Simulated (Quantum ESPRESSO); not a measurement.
The system is RbH.

```xyz
2
Lattice="0.0000 3.0185 3.0185 3.0185 0.0000 3.0185 3.0185 3.0185 0.0000" Properties=species:S:1:pos:R:3 pbc="T T T"
Rb    0.0000    0.0000    0.0000
H     3.0185    3.0185    3.0185
```

Base run:

```yaml
Program: Quantum ESPRESSO 7.5
Functional: PBEsol
Potentials_or_basis: PseudoDojo 0.4.1 SR PBEsol standard
Cutoff: 980 eV
Density_cutoff: 3918 eV
k_mesh: 6 × 6 × 6
Occupations: fixed
Spin: no spin polarisation
```

Its results: band gap on the k mesh, mean-field level 2.73 eV, direct.

Problem. The run is repeated on the same cell with these changes: functional from PBEsol to LDA; potentials or basis from PseudoDojo 0.4.1 SR PBEsol standard to PseudoDojo 0.4.1 SR LDA standard; cutoff from 980 eV to 1007 eV; density cutoff from 3918 eV to 4027 eV. What comes out?

Solution. Band gap on the k mesh, mean-field level 2.54 eV, direct.

A k mesh can miss the band edges.

Wall-clock times with 2 atoms in the input: PBEsol single point, 1.7 min; LDA single point, 1.7 min. They ran on one thread of Arm Neoverse V1. The times give a sense of scale, and aren't a controlled comparison. The hosts were shared with other jobs, which can slow a run.
